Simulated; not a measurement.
**K2CaC2O6 — quadrupolar parameters**

The cell is a structure deposited in the COD, its atoms then relaxed with PBE in this cell.

```cif
data_K2CaC2O6
_symmetry_space_group_name_H-M 'R-3m:H'
_symmetry_Int_Tables_number 166
_cell_length_a 5.3822
_cell_length_b 5.3822
_cell_length_c 18.1560
_cell_angle_alpha 90.000
_cell_angle_beta 90.000
_cell_angle_gamma 120.000
loop_
_atom_site_label
_atom_site_type_symbol
_atom_site_symmetry_multiplicity
_atom_site_Wyckoff_symbol
_atom_site_fract_x
_atom_site_fract_y
_atom_site_fract_z
K K 6 c 0.0000 0.0000 0.2094
Ca Ca 3 a 0.0000 0.0000 0.0000
C C 6 c 0.0000 0.0000 0.5879
O O 18 h 0.1390 0.8610 0.5873
```

One atom of each set is listed; the run and its k-mesh use a cell of 11 atoms with edges of 6.80, 6.80, 6.80 Å.

Level of theory: DFT, r2SCAN, plane waves and PAW, scalar-relativistic, 500 eV cutoff, Γ-centred 5×5×5 k-points, Fermi–Dirac smearing 0.02 eV.

V_zz is the principal component of the electric field gradient with the largest magnitude, η = (V_xx − V_yy)/V_zz and C_Q = eQV_zz/h.

⁴¹K: I = 3/2, Q = 73.40 mb; ⁴³Ca: I = 7/2, Q = -40.80 mb; 17O: I = 5/2, Q = -25.58 mb. Q values from Pyykkö, Mol. Phys. 116, 1328 (2018).

```json
{"site": "K", "atoms": "2", "first shell": "9 O at 2.82–2.98 Å", "V_zz (10²¹ V/m²)": "2.31", "η": "0.00", "C_Q (MHz)": "4.10"}
{"site": "Ca", "atoms": "1", "first shell": "6 O at 2.32 Å", "V_zz (10²¹ V/m²)": "-0.16", "η": "0.00", "C_Q (MHz)": "0.155"}
{"site": "C", "atoms": "2", "first shell": "3 O at 1.30 Å", "V_zz (10²¹ V/m²)": "3.10", "η": "0.00", "C_Q (MHz)": "–"}
{"site": "O", "atoms": "6", "first shell": "1 C at 1.30 Å; also 1 Ca at 2.32 Å, 3 K at 2.82–2.98 Å", "V_zz (10²¹ V/m²)": "12.47", "η": "0.98", "C_Q (MHz)": "-7.71"}
```

An axis of threefold or higher order runs through K, Ca and C, so V_zz lies along it and η is zero.

C has no stable isotope with a ground-state quadrupole moment in the table, so no C_Q is given.

The largest force is 0.5 eV/Å, so the atoms aren't at the calculated equilibrium and relaxing them would move these values. Where η is near 1 the sign of V_zz means little.

Hardware: 1 thread of Arm Neoverse V1 (aarch64; 8 cores open to the job, memory cap 2.5 GiB, no GPU), a shared host with a load of 0.8 a core. Wall time 31 s, CPU time 31 s, peak memory 1 GiB.
